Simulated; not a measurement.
# How much do the gradients of Ga₂Se₃ depend on the method?

Cell: a COD entry, its atoms then relaxed with PBE in this cell.

```cif
data_Ga2Se3
_symmetry_space_group_name_H-M 'Cc'
_symmetry_Int_Tables_number 9
_cell_length_a 6.6600
_cell_length_b 11.6500
_cell_length_c 6.6600
_cell_angle_alpha 90.000
_cell_angle_beta 108.120
_cell_angle_gamma 90.000
loop_
_atom_site_label
_atom_site_type_symbol
_atom_site_symmetry_multiplicity
_atom_site_Wyckoff_symbol
_atom_site_fract_x
_atom_site_fract_y
_atom_site_fract_z
Ga1 Ga 4 a 0.5298 0.2524 0.0048
Ga3 Ga 4 a 0.4996 0.9144 0.0017
Se5 Se 4 a 0.6396 0.7362 0.8940
Se7 Se 4 a 0.6722 0.0783 0.8880
Se9 Se 4 a 0.1290 0.9199 0.8591
```

One atom of each set is listed; the run and its k-mesh use a cell of 10 atoms with edges of 6.71, 6.71, 6.66 Å.

First run. The numbers come from a DFT calculation (PBE, plane waves and PAW, scalar-relativistic, 420 eV cutoff, Γ-centred 8×8×7 k-points, Fermi–Dirac smearing 0.02 eV).

```
site  V_zz (10²¹ V/m²)     η
 Ga1             -4.47  0.36
 Ga3             -5.10  0.18
 Se5            -17.42  0.07
 Se7            -15.92  0.03
 Se9             -33.8  0.37
```

Second run. The same atoms and settings, except that the functional is r2SCAN and the cutoff is 500 eV.

(1) What does the second run give?

## Answers

(1) 

```tsv
site	V_zz	η	change of V_zz
Ga1	-4.66	0.34	-0.19
Ga3	-5.32	0.18	-0.22
Se5	-18.02	0.07	-0.60
Se7	-16.36	0.03	-0.44
Se9	-34.5	0.38	-0.73
```

The largest change of V_zz is on Se9, from -33.8 to -34.5. In per cent, |V_zz| changes by +4 on Ga, +2 to +3 on Se (all sites that start above 0.5).

For the second run: The largest force is 0.4 eV/Å, so the atoms aren't at the calculated equilibrium and relaxing them would move these values.

Time and hardware: of two timed runs behind this (inputs of 10 atoms), the shorter took 92 s of wall time and the longer 2.3 min, on 4 threads of AMD EPYC 9R14 (Zen 4). Launch command: `dft run input.yaml --threads 4 --pin off --max-ram 8192MiB --backend cpu --events-out ev --progress --plain --runs-dir out`. The hosts were shared, and the program was a development build.
